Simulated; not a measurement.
# MnGaGe (P4/nmm): further runs

One crystal, MnGaGe, is run at these levels: LDA, r2SCAN; tasks: relaxation of cell and atoms.

All numbers are computed with an electronic-structure code; they aren't measurements. Logs are shortened: lines on timing, memory, paths and dates and some standing lists are left out, and cuts for length are marked.

## 1. The crystal as given

Symmetry: P4/nmm, No. 129, tetragonal system. The conventional cell has a = 3.946 Å, b = 3.946 Å, c = 5.911 Å, α = 90.00°, β = 90.00°, γ = 90.00°. Around Ge (site symmetry 4mm) lie 5 Ga at 2.50 to 2.79 Å and 4 Mn at 2.58 Å. Around Ga (site symmetry 4mm) lie 5 Ge at 2.50 to 2.79 Å and 4 Mn at 2.64 Å. Around Mn (site symmetry -4m2) lie 4 Ge at 2.58 Å and 4 Ga at 2.64 Å and 4 Mn at 2.79 Å.

The cell is a database's computed one.

## 2. Relaxation of cell and atoms, LDA, collinear spin, ferromagnetic start

The input, input.yaml:

```yaml
crystal:
  lattice:
    - [3.945957, 0.0, 0.0]
    - [0.0, 3.945957, 0.0]
    - [0.0, 0.0, 5.910882]
  atoms:
    - { symbol: Ge, position: [0.5, 0.0, 0.719053] }
    - { symbol: Ge, position: [0.0, 0.5, 0.280947] }
    - { symbol: Ga, position: [0.5, 0.0, 0.296227] }
    - { symbol: Ga, position: [0.0, 0.5, 0.703773] }
    - { symbol: Mn, position: [0.5, 0.5, 0.0], spin: 4.0 }
    - { symbol: Mn, position: [0.0, 0.0, 0.0], spin: 4.0 }
hamiltonian:
  xc: lda
  pseudopotentials: { kind: paw }
magnetization:
  spin_polarized: true
kpoints:
  mp_grid: { grid: [7, 7, 5] }
scf:
  occupations: { method: fermi_dirac, width: 0.05 }
output:
  forces: true
  stress: true
  eigenvalues: true
relax:
  f_tol: 0.01
  max_steps: 40
  cell: { stress_tol: 0.05 }
```

Potentials or basis: built-in PAW.

Launch:

```console
$ dft run input.yaml --threads 2 --pin off --max-ram 5632MiB --backend cpu --events-out ev --progress --plain --runs-dir out
```

What it wrote:

```text
Warning: RAYON_NUM_THREADS=2 ignored (pool sized by the plan → 2); use --threads N
Engine: dft, aarch64-unknown-linux-gnu
Pseudopotentials: kind: paw
Pseudopotential: Ge, paw, valence charge 14, recommended cutoff 420 eV (normal), Ge.paw
Pseudopotential: Ga, paw, valence charge 13, recommended cutoff 420 eV (normal), Ga.paw
Pseudopotential: Mn, paw, valence charge 15, recommended cutoff 420 eV (normal), Mn.paw
Functional definition: SPW92
  exchange = slater_x
  correlation = pw_c
Crystal: 6 atoms, lattice volume = 92.036 Å³
Basis set: ecut = 420 eV, 1803 PW (Γ)
Bands: 56, of which v1, the nominal top of the filled ones, is band 42 counted from 1 (41 counted from 0)
Symmetry: 16 space group operations
Space group: P4/nmm (ITA 129), of the structure as read, at distance tolerance 4.5e-5 Å
Magnetic group: BNS 129.411 (UNI 1071), of the structure as read, at distance tolerance 4.5e-5 Å
k-points: 30 of 245
Non-local potential: Ge, projectors of the file, l = 0: 2, l = 1: 2, l = 2: 3, l = 3: 1
Non-local potential: Ga, projectors of the file, l = 0: 2, l = 1: 2, l = 2: 3, l = 3: 1
Non-local potential: Mn, projectors of the file, l = 0: 3, l = 1: 2, l = 2: 3, l = 3: 1
PAW form: soft (Blöchl's): semilocal exchange-correlation on the pseudo side does not see the compensation charge
PAW frozen core: Ge, regenerated for the run's functional, and the local potential with it (the file was generated under x = pbe(κ = 0.804, μ = 0.2195149727645171), c = pbe(β = 0.06672455060314922))
PAW frozen core: Ga, regenerated for the run's functional, and the local potential with it (the file was generated under x = pbe(κ = 0.804, μ = 0.2195149727645171), c = pbe(β = 0.06672455060314922))
PAW frozen core: Mn, regenerated for the run's functional, and the local potential with it (the file was generated under x = pbe(κ = 0.804, μ = 0.2195149727645171), c = pbe(β = 0.06672455060314922))
PAW one-centre angular grid: Ge, 590 points (default); XC on 64 Gauss nodes
PAW one-centre angular grid: Ga, 590 points (default); XC on 64 Gauss nodes
PAW one-centre angular grid: Mn, 590 points (default); XC on 64 Gauss nodes
Initial density: superposition of atomic densities (chi_scale 0.1, normalization cell)
Starting moments: Σ|m| = 8 μB on 2 of 6 sites
Initial wavefunctions: pseudopotential atomic-orbital guess
Functional: x = slater, c = lda
iter 1 solved again at ethr=2.22e-3 eV; its pass at ethr=3.10e-3 eV (dr2=1.87e0 eV) is discarded
SCF iter   1: F=—  HF=-23525.959776 eV  |F-HF|=—  |Δ(HF+E_count)|=         —  Δρ=3.66e-2 (↑3.66e-2 ↓2.73e-2)  dr2=1.88e0  dr2_m=6.00e-1  M=6.238 μB ∫|m|=6.966 μB  β_m=0.30  ethr=2.22e-3  ⟨swp⟩=1.4  Hψ=14954  notcnv=0
Mixer restart at iter 1: flushing history
preconditioner: auto → Kerker (q_TF=auto, 2.687 Å⁻¹)  [metal: Δε(μ)=0.007 eV  Ē_g=17.196 eV  σ=0.050 eV  W_gap=0.04  n_scr=36 (ndim 8)  ℏωp=31.9 eV  f_vac=0.000  D(μ)=3.71/eV (n_scr^D=36)]
spin=Collinear: Kerker preconditioning applied to the charge; magnetization (m = ρ↑ − ρ↓) channel mixes plain (no charge-response kernel on spin).
SCF iter   2: F=—  HF=-23526.316598 eV  |F-HF|=—  |Δ(HF+E_count)|=   3.57e-1  Δρ=2.87e-2 (↑2.19e-2 ↓2.87e-2)  dr2=1.81e0  dr2_m=3.98e-1  M=5.990 μB ∫|m|=6.820 μB  β_m=0.65  ethr=2.22e-3  ⟨swp⟩=2.0  Hψ=4159  notcnv=0  defer=1
SCF iter   3: F=—  HF=-23527.692367 eV  |F-HF|=—  |Δ(HF+E_count)|=    1.38e0  Δρ=2.86e-2 (↑1.30e-2 ↓2.86e-2)  dr2=1.88e0  dr2_m=2.96e-1  M=5.489 μB ∫|m|=6.408 μB  β_m=0.24  ethr=2.16e-3  ⟨swp⟩=2.2  Hψ=4195  notcnv=0  defer=1
SCF iter   4: F=—  HF=-23528.168011 eV  |F-HF|=—  |Δ(HF+E_count)|=   4.76e-1  Δρ=1.96e-2 (↑1.96e-2 ↓1.79e-2)  dr2=7.14e-1  dr2_m=2.56e-1  M=5.128 μB ∫|m|=5.991 μB  β_m=0.51  ethr=2.16e-3  ⟨swp⟩=2.1  Hψ=4455  notcnv=0  defer=284
SCF iter   5: F=—  HF=-23528.371619 eV  |F-HF|=—  |Δ(HF+E_count)|=   2.04e-1  Δρ=1.30e-2 (↑1.30e-2 ↓5.13e-3)  dr2=1.22e-1  dr2_m=5.42e-2  M=4.505 μB ∫|m|=5.233 μB  β_m=0.64  ethr=8.51e-4  ⟨swp⟩=3.3  Hψ=5560  notcnv=0  defer=292
SCF iter   6: F=—  HF=-23528.315857 eV  |F-HF|=—  |Δ(HF+E_count)|=         —  Δρ=1.68e-2 (↑1.68e-2 ↓4.20e-3)  dr2=1.95e-1  dr2_m=8.02e-2  M=3.942 μB ∫|m|=4.474 μB  β_m=0.64  ethr=1.45e-4  ⟨swp⟩=2.7  Hψ=6079  notcnv=0  defer=291
Mixer restart at iter 6: flushing history
SCF iter   7: F=—  HF=-23528.400671 eV  |F-HF|=—  |Δ(HF+E_count)|=   8.48e-2  Δρ=2.52e-3 (↑2.52e-3 ↓2.25e-3)  dr2=1.73e-2  dr2_m=3.80e-4  M=4.056 μB ∫|m|=4.586 μB  β_m=0.63  ethr=1.45e-4  ⟨swp⟩=2.9  Hψ=6591  notcnv=0  defer=291
SCF iter   8: F=—  HF=-23528.395326 eV  |F-HF|=—  |Δ(HF+E_count)|=   5.35e-3  Δρ=4.54e-3 (↑4.54e-3 ↓1.00e-3)  dr2=3.95e-2  dr2_m=3.82e-3  M=4.003 μB ∫|m|=4.515 μB  β_m=0.67  ethr=2.06e-5  ⟨swp⟩=2.1  Hψ=6898  notcnv=0  defer=268
SCF iter   9: F=—  HF=-23528.390151 eV  |F-HF|=—  |Δ(HF+E_count)|=   5.17e-3  Δρ=1.98e-3 (↑1.98e-3 ↓7.28e-4)  dr2=3.65e-3  dr2_m=4.65e-4  M=4.033 μB ∫|m|=4.546 μB  β_m=0.83  ethr=2.06e-5  ⟨swp⟩=2.0  Hψ=6268  notcnv=0  defer=268
SCF iter  10: F=—  HF=-23528.392089 eV  |F-HF|=—  |Δ(HF+E_count)|=   1.94e-3  Δρ=7.19e-4 (↑6.89e-4 ↓7.19e-4)  dr2=1.46e-3  dr2_m=4.19e-6  M=4.012 μB ∫|m|=4.525 μB  β_m=0.91  ethr=4.34e-6  ⟨swp⟩=2.0  Hψ=6284  notcnv=0  defer=268
[... 89 lines left out ...]
SCF iter   7: F=—  HF=-23528.759891 eV  |F-HF|=—  |Δ(HF+E_count)|=   3.53e-8  Δρ=5.37e-6 (↑5.37e-6 ↓3.68e-6)  dr2=8.45e-8  dr2_m=6.60e-10  M=3.052 μB ∫|m|=3.383 μB  β_m=0.92  ethr=2.47e-10  ⟨swp⟩=3.0  Hψ=5789  notcnv=0
SCF iter   8: F=—  HF=-23528.759891 eV  |F-HF|=—  |Δ(HF+E_count)|=  6.66e-10  Δρ=9.73e-7 (↑8.92e-7 ↓9.73e-7)  dr2=5.55e-9  dr2_m=4.24e-11  M=3.052 μB ∫|m|=3.383 μB  β_m=0.85  ethr=1.01e-10  ⟨swp⟩=2.0  Hψ=5691  notcnv=0
SCF iter   9: F=—  HF=-23528.759891 eV  |F-HF|=—  |Δ(HF+E_count)|=   5.13e-9  Δρ=8.50e-7 (↑8.23e-7 ↓8.50e-7)  dr2=3.03e-9  dr2_m=3.46e-12  M=3.052 μB ∫|m|=3.383 μB  β_m=0.88  ethr=6.60e-12  ⟨swp⟩=2.0  Hψ=5936  notcnv=0
SCF iter  10: F=—  HF=-23528.759891 eV  |F-HF|=—  |Δ(HF+E_count)|=   1.70e-9  Δρ=1.17e-7 (↑1.17e-7 ↓9.85e-8)  dr2=3.23e-11  dr2_m=4.34e-12  M=3.052 μB ∫|m|=3.383 μB  β_m=0.94  ethr=3.61e-12  ⟨swp⟩=2.1  Hψ=5809  notcnv=0
SCF iter  11: F=-23528.759891 eV  HF=-23528.759891 eV  |F-HF|=2.55e-11  |Δ(HF+E_count)|=  3.27e-11  Δρ=7.31e-8 (↑6.45e-8 ↓7.31e-8)  dr2=1.74e-11  dr2_m=2.88e-14  M=3.052 μB ∫|m|=3.383 μB  ethr=1.00e-12  ⟨swp⟩=3.0  Hψ=10035  notcnv=0
SCF 6 converged in 11 iterations: F = -23528.759891 eV  dr2 = 1.74e-11
relax step   6: F+E_penalty+E_count = -23528.75989126 eV  Δ(F+E_penalty+E_count) = +2.078e-3 eV  max|allowed force component| = 1.468e-3 eV/Å  Δτ_max = 0.0000 Å  P = -0.008 GPa  Ω = 83.854 Å³  stress off target by 1.14e-2 GPa  SCF on the basis re-selected at this cell (its energy is not comparable with the rows above)  (11 SCF iters)
basis re-selected at this cell: Δ(F+E_penalty+E_count) = +2.078e-3 eV, ΔP = -0.005 GPa vs the last step (what re-selecting the basis moved, of the pressure what is left beyond the Pulay correction that the steps carried, after the strain that the cell walked since its last selection, with what the two solves' SCF thresholds leave and, on support functions, any second-order correction that the steps lacked; it is no measure of the basis error at this ecutwfc). This SCF's stress stands 1.14e-2 GPa from its target on what of the cell is left free (relax.cell.stress_tol is 5.00e-2 GPa) and its largest allowed force component is 1.47e-3 eV/Å (relax.f_tol is 1.00e-2 eV/Å): within both
SCF converged after 11 iterations
Magnetization: 3.0525 μB (43.5262 up, 40.4738 down)
Absolute magnetization: 3.3816 μB (∫|ρ↑−ρ↓|, with the PAW one-centre terms)
Spin contamination: 0.0716 ħ² per cell (⟨S²⟩ above its minimum at these occupations)
Per-site moments (μB) at R_I (Å): [(-0.034066502675542835, 1.0137468419691453), (-0.0340665026755424, 1.0137468419691449), (-0.01081495642507506, 1.0137468419691453), (-0.01081495642507475, 1.0137468419691449), (1.5087208804020755, 1.018243269452956), (1.5087208804020755, 1.018243269452956)]
Free energy (F): -23528.759891 eV
Harris-Foulkes:  -23528.759891 eV  (|F-HF|=2.55e-11)
Internal energy: -23528.721092 eV  (E = F + TS)
E sigma→0 (E₀):  -23528.740491 eV
Entropy (-TS):   -0.038800 eV (-6.467 meV/atom)
Fermi energy:    14.644730 eV
--- Per-component energies (eV) ---
  E_band       = -558.341737
  E_kinetic    = 1086.161856
  E_local      = -11551.852206  (includes V_loc(G=0)·N_el)
  E_nonlocal   = 2187.310623
  E_hartree    = 5165.089389
  E_xc         = -523.107851
  E_vxc        = -550.093826  (∫ρ·V_xc dr)
  E_paw        = -10193.252300  (= ΣΔE_a)
  E_vpaw       = -2060.047795  (= ΣTr[D̂ρ^β])
  E_aug_tail   = 0.000415  (compensation charges beyond the density's cutoff)
  E_ewald      = -9707.112536
  E_core_change = 8.041518  (= ΣΔE_core)
  E_smearing   = -0.038800  (= −TS)
  E_closure    = -0.000000  (closes the sum)
  Σ components = -23528.759891   (vs F -23528.759891, Δ=0.00e0)
--- Forces (eV/Å), atoms counted from 1 ---
  atom   1  Ge     0.00000000     0.00000000     0.00146825
  atom   2  Ge     0.00000000     0.00000000    -0.00146825
  atom   3  Ga     0.00000000     0.00000000    -0.00074668
  atom   4  Ga     0.00000000     0.00000000     0.00074668
  atom   5  Mn     0.00000000     0.00000000    -0.00000000
  atom   6  Mn     0.00000000     0.00000000     0.00000000
  max |Σ_I F_I| component: 0.00e0 eV/Å
--- Stress (GPa, compression-positive) ---
       -0.006525       0.000000       0.000000
        0.000000      -0.006525       0.000000
        0.000000       0.000000      -0.011350
  P = ⅓ Tr σ = -0.0081 GPa (-0.081 kbar)
--- Band table (eV; the first three rows and the last of 60) ---
  k-point 0 ↑: bands = ["-64.4193", "-64.3853", "-33.6549", "-33.6549", "-33.5267", "-33.5054", "-33.5054", "-33.4893", "-9.9943", "-9.9861", "-9.9838", "-9.9773", "-9.9505", "-9.9505", "-9.9433", "-9.9421", "-9.9421", "-9.9371", "-0.4727", "-0.4217", "-0.3866", "-0.3812", "-0.3650", "-0.3650", "-0.3541", "-0.3398", "-0.3345", "-0.3345", "1.7498", "5.3857", "7.9082", "8.6171", "10.8828", "10.8828", "11.7558", "11.7558", "11.7941", "12.4175", "13.2251", "13.3482", "13.5285", "13.5285", "14.2523", "14.5625", "15.2863", "17.9417", "17.9417", "18.8148", "19.1331", "19.9790", "19.9790", "20.1140", "20.7168", "21.2364", "21.2364", "24.7665"]
  k-point 1 ↑: bands = ["-64.4193", "-64.3853", "-33.6549", "-33.6549", "-33.5267", "-33.5054", "-33.5054", "-33.4893", "-9.9935", "-9.9869", "-9.9832", "-9.9779", "-9.9506", "-9.9506", "-9.9426", "-9.9421", "-9.9421", "-9.9370", "-0.4638", "-0.4186", "-0.3897", "-0.3793", "-0.3650", "-0.3650", "-0.3560", "-0.3447", "-0.3344", "-0.3344", "1.9374", "4.5945", "8.3524", "9.2598", "10.6387", "10.6387", "11.7944", "11.8393", "12.1830", "12.1830", "13.1474", "13.3940", "13.5341", "13.5341", "14.2522", "15.2863", "15.4363", "17.0316", "17.0316", "18.4904", "18.5910", "19.7301", "20.2031", "20.8708", "20.8708", "21.7613", "21.7613", "24.4849"]
  k-point 2 ↑: bands = ["-64.4193", "-64.3853", "-33.6549", "-33.6549", "-33.5268", "-33.5054", "-33.5054", "-33.4893", "-9.9915", "-9.9889", "-9.9820", "-9.9791", "-9.9506", "-9.9506", "-9.9420", "-9.9420", "-9.9414", "-9.9368", "-0.4464", "-0.4109", "-0.3971", "-0.3752", "-0.3651", "-0.3651", "-0.3601", "-0.3562", "-0.3343", "-0.3343", "2.4948", "3.4341", "8.5611", "10.4046", "10.4046", "10.6535", "11.3731", "11.7948", "12.7773", "12.7773", "12.7957", "13.4728", "13.5957", "13.5957", "14.2520", "15.2863", "15.9519", "15.9519", "16.7191", "17.0570", "18.0631", "19.2515", "20.2813", "21.8828", "21.8828", "23.0001", "23.0001", "23.4471"]
  k-point 29 ↓: bands = ["-62.7965", "-62.7947", "-32.1220", "-32.1141", "-31.9529", "-31.9509", "-31.9326", "-31.9245", "-9.9992", "-9.9990", "-9.9836", "-9.9835", "-9.9597", "-9.9593", "-9.9524", "-9.9520", "-9.9415", "-9.9413", "-0.4790", "-0.4788", "-0.3744", "-0.3728", "-0.3532", "-0.3496", "-0.3470", "-0.3456", "-0.3413", "-0.3411", "5.4940", "5.7622", "7.6204", "7.9924", "9.1245", "9.8070", "10.0360", "10.5487", "12.5002", "12.5563", "13.3365", "13.4571", "14.5795", "14.7083", "15.2967", "15.3125", "16.6602", "16.7377", "17.6280", "17.8820", "19.8443", "20.6514", "20.6770", "21.5477", "23.6159", "23.7326", "24.3168", "24.8904"]
--- Relaxed structure (5 steps of the walk, 5 accepted, 1 SCFs on fresh bases) ---
  F+E_penalty+E_count = -23528.75989126 eV   max|allowed force component| = 1.468e-3 eV/Å   (the final SCF, on the basis selected at the relaxed cell)
  cell:  # Å, volume = 83.8541 Å³
    - [3.857516442397236, 8.416092683493438e-35, 0.0]
    - [8.416092683493438e-35, 3.857516442397236, 0.0]
    - [0.0, 0.0, 5.635193041385314]
  atoms:
    - { symbol: Ge, position: [0.49999999999999994, -3.558893109535557e-36, 0.7266236187636378] }
    - { symbol: Ge, position: [3.8639410903528906e-35, 0.49999999999999994, 0.2733763812363623] }
    - { symbol: Ga, position: [0.49999999999999994, -3.558893109535557e-36, 0.29051289749911263] }
    - { symbol: Ga, position: [-2.237018525993778e-35, 0.49999999999999994, 0.7094871025008873] }
    - { symbol: Mn, position: [0.49999999999999994, 0.49999999999999994, 9.782654410271353e-20] }
    - { symbol: Mn, position: [-4.067306410897777e-36, 2.5420665068111125e-36, 9.782654410271353e-20] }
```

Wall time 1.8 min (2 threads of Arm Neoverse V1, shared host); peak memory 0.57 GiB.

Results:

```
Free energy                            : -23528.7599 eV
Relaxed volume                         : 13.98 Å³/atom
Relaxed cell                           : a = 3.858 Å, b = 3.858 Å, c = 5.635 Å, α = 90.00°, β = 90.00°, γ = 90.00°
Space group after relaxing (to 0.05 Å) : P4/nmm (No. 129)
Energy gained by relaxing              : 61.2 meV/atom
Ionic steps                            : 6
Pressure after relaxing                : 0.0 GPa
Band gap on the k mesh                 : none (metal or under the smearing width)
Net moment                             : 3.05 μB per cell
Absolute moment                        : 3.38 μB per cell
Site moments                           : Ge -0.03; Ga -0.01; Mn +1.51 μB
```

The path:
```
step  energy change (eV)  largest force (eV/Å)  volume (Å³)
   1              0.0000                0.5537        92.04
   2             -0.3316                0.3692        84.68
   3             -0.3663                0.0815        83.14
   4             -0.3688                0.0542        83.88
   5             -0.3695                0.0015        83.85
   6             -0.3674                0.0015        83.85
```

Final structure:
```
Ge Ga Mn
1.0
     3.85752    0.00000    0.00000
     0.00000    3.85752    0.00000
     0.00000    0.00000    5.63519
Ge Ga Mn
2 2 2
Direct
  0.50000 0.00000 0.72662
  0.00000 0.50000 0.27338
  0.50000 0.00000 0.29051
  0.00000 0.50000 0.70949
  0.50000 0.50000 0.00000
  0.00000 0.00000 0.00000
```

Levels at points of the mesh, in eV from the Fermi level:
Spin up:
| k point | band 40 | band 41 | band 42 | band 43 | band 44 | band 45 | band 46 | band 47 |
| --- | --- | --- | --- | --- | --- | --- | --- | --- |
| (0.00, 0.00, 0.00) | -1.30 | -1.12 | -1.12 | -0.39 | -0.08 | 0.64 | 3.30 | 3.30 |
Spin down:
```tsv
k point	band 37	band 38	band 39	band 40	band 41	band 42	band 43	band 44
(0.00, 0.00, 0.00)	-2.00	-1.95	-0.48	-0.40	-0.08	0.26	0.26	1.31
```

Caveat: the plane-wave basis is chosen anew once the cell has moved, so the energies of steps on either side of that aren't comparable; the PAW data sets come from PBE, with cores solved anew for the run's functional, which leaves a small shift of forces and pressure.

(Part 1 of 2 ends here.)
